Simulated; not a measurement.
Cr on a Ga site in AlGaN2

Computed with DFT PBE, scalar-relativistic, plane waves, PAW. Settings: 420 eV cutoff, 4×4×4 k-mesh, shifted by half a step, Gaussian smearing of 0.01 eV, collinear spin.

Host crystal, relaxed:

```
Al Ga N
1.0
     3.16827    0.00000    0.00000
     0.00000    3.16827    0.00000
     0.00000    0.00000    4.46314
Al Ga N
1 1 2
Direct
  0.50000 0.50000 0.50000
  0.00000 0.00000 0.00000
  0.50000 0.00000 0.73827
  0.00000 0.50000 0.26173
```

Supercell of 32 atoms, rows in host cell vectors: -2 0 -1; 2 0 -1; 0 -2 1. Atoms relax at the host's cell, keeping the symmetry that the supercell leaves at the site. The cell is small, so energies carry finite-size errors of tenths of an eV. The host's Kohn–Sham gap is 2.65 eV. Atoms are taken from and returned to the elements' standard states. Charged cells are corrected for image charges with the computed static dielectric tensor (mean 9.6) and aligned with the host's potential at far atoms (alignment terms reach 0.09 eV; the program doubts the alignment in some charges, where it is up to 0.09 eV). No band-filling term is added, and the Fermi level counts from the host's valence band top.

Defect: Cr on a Ga site set at (0.000, 0.000, 0.000) of the host cell. Before relaxation its nearest neighbours are 4 N at 1.97 Å.

```tsv
charge	E_f at the valence band top (eV)	over the neutral state (eV)	moment (μB)	largest move (Å)	atoms near the site
+1	-0.38	-1.89	2.00	0.08	4 N at 1.89 Å
0	1.51	0.00	3.00	0.05	4 N at 1.97 Å
-1	4.35	2.85	4.00	0.07	4 N at 2.04 Å
```

Among the charges computed the stable one is +1 at the valence band top, changing to 0 at 1.89 eV. In charge -1 the extra carrier would gain by moving to a band edge of the host, so it isn't bound in the gap. In charge -1 the cell has partly filled bands: a level of the defect may be part filled, the carrier may sit in the host's bands, or levels may cross between the k points, so transitions that involve it are doubtful.

Cost: 4 runs of about 62 core-minutes in all, on Arm Neoverse V1 (shared hosts).